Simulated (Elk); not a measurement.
**CdF2 under changes of volume**

One of the cells (13.035 Å³/atom); the others are scaled copies at fixed shape and fractional positions:

```xyz
3
Lattice="0.0000 2.6940 2.6940 2.6940 0.0000 2.6940 2.6940 2.6940 0.0000" Properties=species:S:1:pos:R:3 pbc="T T T"
Cd    0.0000    0.0000    0.0000
F     4.0410    4.0410    4.0410
F     1.3470    1.3470    1.3470
```

```yaml
Program: Elk 11.2.3 (patched build)
Functional: PBEsol
Potentials_or_basis: APW+lo converged
rgkmax: 10
k_mesh: 9 × 9 × 9
Occupations: fermi-dirac, width 0.05 eV
Spin: no spin polarisation
```

```tsv
volume (Å³/atom)	energy over the lowest point (meV/atom)	gap on the mesh (eV)
12.253	16.35	3.17
12.513	6.66	3.10
12.774	1.37	3.03
13.035	0.00	2.96
13.295	?	?
13.556	7.34	2.82
13.817	15.31	2.76
```

Question: What does the run at 13.295 Å³/atom give?

Answer: Energy over the lowest point 2.12 meV/atom; gap on the mesh 2.89 eV.

Worked out: A Birch-Murnaghan fit of order 3 (a polynomial in V^(-2/3)) to the other rows has its minimum at 13.00 Å³/atom with B0 = V·E''(V) = 108 GPa and B' = 4.9. It gives 2.12 meV/atom at 13.295 Å³/atom, against the run's 2.12. A straight line through the other rows of the gap, of slope -3.44 eV per unit of ln V, gives 2.89 eV, against the run's 2.89.

Energies are extrapolated to zero smearing.

Caveats: an odd mesh through Γ misses points on the zone boundary, where band edges often lie; some core charge leaks from the spheres. Spin-orbit coupling on Cd is left out.

Timing: 7 timed runs behind this (PBEsol equation of state; inputs of 3 atoms) took 34 to 42 s of wall time each (median 39 s), on 8 threads of AMD EPYC 7R43 (Zen 3). Launch command: `OMP_NUM_THREADS=8 elk`. The hosts were shared, so the times are rough.
